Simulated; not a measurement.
Equation of state of BaAlGeH from a dense series

```xyz
4
Lattice="4.3448 0.0000 0.0000 -2.1724 3.7627 0.0000 0.0000 0.0000 5.2161" Properties=species:S:1:pos:R:3 pbc="T T T"
Ba    0.0000    0.0000    0.0000
Al    2.1724    1.2542    2.8141
Ge    0.0000    2.5085    2.3738
H     2.1724    1.2542    4.5395
```

Atoms are numbered in the order listed.

Structure: COD 4302558, as refined from experiment and not relaxed.

Spin–orbit coupling is left out, though it moves levels of the heavy atoms by tenths of an eV or more.

These are results of DFT, PBEsol, all-electron LAPW, scalar-relativistic, not measurements.

The runs use a Γ-centred 8×8×6 k mesh, Fermi–Dirac smearing of 0.02 eV, basis error target 1 meV/atom, no spin polarisation.

The cell is scaled evenly. Fractional coordinates are held (clamped ions).

```csv
V (Å³/atom),P (GPa)
20.040,2.35
20.466,1.04
20.892,-0.14
21.106,-0.68
21.319,-1.19
21.532,-1.68
21.745,-2.14
22.171,-2.98
```

(1) Fit a third-order Birch–Murnaghan curve to the pressures.

(2) Predict the pressure at the withheld volume, 22.598 Å³/atom.

## Answers

(1) P = (3B0/2)(y^(7/2) − y^(5/2))[1 + (3/4)(B0′ − 4)(y − 1)] with y = (V0/V)^(2/3) fits within 0.01 GPa for V0 = 20.839 Å³/atom, B0 = 55.1 GPa and B0′ = 4.39.

(2) There y = 0.9474, so the fit gives -3.74 GPa; the run gave -3.74 GPa.

Cost: 9 timed runs behind this (inputs of 4 atoms) needed 38 to 58 s of wall time each (median 49 s), on one thread of Intel Xeon 6975P-C (Granite Rapids) or Intel Xeon Platinum 8488C (Sapphire Rapids). Launch command: `dft run input.yaml --threads 1 --pin off --max-ram 4096MiB --backend cpu --events-out ev --progress --plain --runs-dir out`. The hosts were shared, and the program was a development build.
